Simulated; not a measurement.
# Trial inputs on SrPb3

The reference input for the program (plane-wave DFT with PAW):

```yaml
crystal:
  lattice:
    - [5.0048222633, 0.0, 0.0]
    - [0.0, 5.0048222633, 0.0]
    - [0.0, 0.0, 5.0048222633]
  atoms:
    - { symbol: Sr, position: [0.0, 0.0, 0.0] }
    - { symbol: Pb, position: [0.0, 0.5, 0.5] }
    - { symbol: Pb, position: [0.5, 0.0, 0.5] }
    - { symbol: Pb, position: [0.5, 0.5, 0.0] }
basis:
  ecutwfc: 420
kpoints:
  mp_grid: { grid: [4, 4, 4] }
hamiltonian:
  xc: pbe
scf:
  occupations: { method: gaussian, width: 0.1 }
output:
  forces: true
  stress: true
  eigenvalues: true
```

Command:

```bash
dft run input.yaml --threads 1 --pin off --max-ram 1331MiB --backend cpu --events-out ev --progress --plain --runs-dir out
```

The run converges in 6 SCF iterations on 10 irreducible k-points: pressure 1.64 GPa, no gap.

The inputs are trials, many of them unsound on purpose. Their numbers show the effect of the settings and aren't properties of the material. Each trial's input is given as a difference from the reference's; energies are extrapolated to zero smearing where there is one, and pressure is positive in compression.

Problem. Trial 1 (volume scaled):

```diff
 crystal:
   lattice:
-    - [5.0048222633, 0.0, 0.0]
-    - [0.0, 5.0048222633, 0.0]
-    - [0.0, 0.0, 5.0048222633]
+    - [5.1506751288, 0.0, 0.0]
+    - [0.0, 5.1506751288, 0.0]
+    - [0.0, 0.0, 5.1506751288]
 basis:
-  ecutwfc: 420
+  ecutwfc: 240
 hamiltonian:
-  xc: pbe
+  xc: r2scan
```

What happens?

Solution. The run converges in 7 SCF iterations on 10 irreducible k-points: pressure -1.94 GPa (unreliable at so low a cutoff), no gap. It warns that the cutoff lies under the recommended one, 500 eV for these potentials.

Wall-clock times with 4 atoms in the input: PBE single point, 5 s; r2SCAN single point, 5.8 s. They ran on one thread (processor not recorded). The times give a sense of scale, and aren't a controlled comparison. The program was a development build.
